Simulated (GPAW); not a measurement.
Runs of GPAW 26.7.0 on Hf. Symmetry: P6_3/mmc, No. 194, hexagonal system. The conventional cell has a = 3.197 Å, b = 3.197 Å, c = 5.058 Å, α = 90.00°, β = 90.00°, γ = 120.00°. Around Hf (site symmetry -6m2) lie 12 Hf at 3.13 to 3.20 Å. 

| task | level | potentials or basis | spin | cell | k mesh | smearing | band path | band points | optimizer | fmax | max steps | gap on the mesh (eV) | pressure (GPa) | relaxed volume (Å³/atom) |
| --- | --- | --- | --- | --- | --- | --- | --- | --- | --- | --- | --- | --- | --- | --- |
| band structure | RPBE | the program's PAW data sets (release 1.2.1) made for this functional, pw | off | as given | 10 × 10 × 5 | fermi-dirac 0.05 eV | GMKGALHA,LM,KH | 60 | - | - | - | - | (b) | - |
| relaxation of cell and atoms | RPBE | the program's PAW data sets (release 1.2.1) made for this functional, pw | off | relaxed | 10 × 10 × 5 | fermi-dirac 0.05 eV | - | - | LBFGS | 0.02 eV/Å | 100 | none | -0.1 | (a) |
| relaxation of cell and atoms | PBEsol+D3(BJ) | PAW data sets generated in the run's folder for this functional, pw | off | relaxed | 10 × 10 × 5 | fermi-dirac 0.05 eV | - | - | BFGS | 0.05 eV/Å | 40 | none | 0.3 | 20.88 |
| band structure | r2SCAN | GPAW PAW data sets (gpaw-data 1.2.1), pw | SOC, no magnetisation | as given | 7 × 7 × 4 | fermi-dirac 0.05 eV | GMKGALHA,LM,KH | 100 | - | - | - | - | 0.4 | - |
| single point | PBE | GPAW PAW data sets (gpaw-data 1.2.1), pw | off | as given | 10 × 10 × 5 | gaussian 0.017 eV | - | - | - | - | - | none | 0.9 | - |

Alike in all rows: cutoff (eV) 600.

Problem. Estimate the missing entries.

Solution. (a) 23.20; (b) 3.8.

Caveats: the real-space grid changes only in steps as the cell moves (some runs); spin-orbit coupling is left out, which moves the levels of the heavy elements (some runs); pairwise dispersion overbinds metals, which lowers pressure and volume (some runs); spin-orbit coupling was added after a scalar SCF, so levels and gaps hold it while energy, forces, pressure and moments don't (some runs); this program's spin-orbit splittings come out too wide for heavy elements (some runs); the PAW data sets were made with another functional, which shifts forces and pressure a little (some runs).

A k mesh can miss the band edges, and rows without SOC leave out spin-orbit coupling on Hf.

A gap of «none» marks a metal or a gap under the smearing width.

Wall time of the runs with 2 atoms in the input: PBE single point, 28 s; RPBE band structure, 46 s; PBEsol+D3(BJ) cell relaxation, 98 s; r2SCAN band structure, 2 min; RPBE cell relaxation, 2.2 min. They ran on one thread of Arm Neoverse V1 or Intel Xeon Platinum 8259CL (Skylake/Cascade Lake). This isn't a like-for-like benchmark. The hosts were shared, so the times are rough.
